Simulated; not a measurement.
**SnS: zone-centre modes at 22 GPa**

Theory: DFT LDA, scalar-relativistic, plane waves, PAW. Cutoff 420 eV, 14×14×14 k-points (Γ-centred), Fermi-Dirac smearing of 0.15 eV. No spin polarisation. Phonons by linear response, acoustic sum rule imposed.

The cell, relaxed at 22 GPa:
```
Sn S
1.0
     0.00000    2.64544    2.64544
     2.64544    0.00000    2.64544
     2.64544    2.64544    0.00000
Sn S
1 1
Direct
  0.50000 0.50000 0.50000
  0.00000 0.00000 0.00000
```

In a metal, frequencies and elastic constants depend on the k mesh and the smearing, soft modes and shear constants most. Spin–orbit coupling is left out, which matters for heavy elements. Other phases may be more stable at this pressure. A semilocal functional can close a gap that the real compound has.

Question: Is this structure stable against zone-centre distortions?

Answer: Yes, at Γ: no optical mode is imaginary. Strains and other wave vectors aren't tested by this run.

Question: List the optical modes at Γ (i marks imaginary ones).

Answer:
| frequency (cm⁻¹) | degeneracy |
| --- | --- |
| 195 | 3 |

This rock-salt form isn't the usual stable structure of the compound at low pressure. The bands only touch here, so at this level the crystal is a zero-gap semiconductor or semimetal, not an ordinary metal; spin–orbit coupling, left out, can open or move such a gap.

Cost: 1 run of about 0.65 core-minutes, on Intel Xeon Platinum 8175M (Skylake/Cascade Lake) (shared hosts).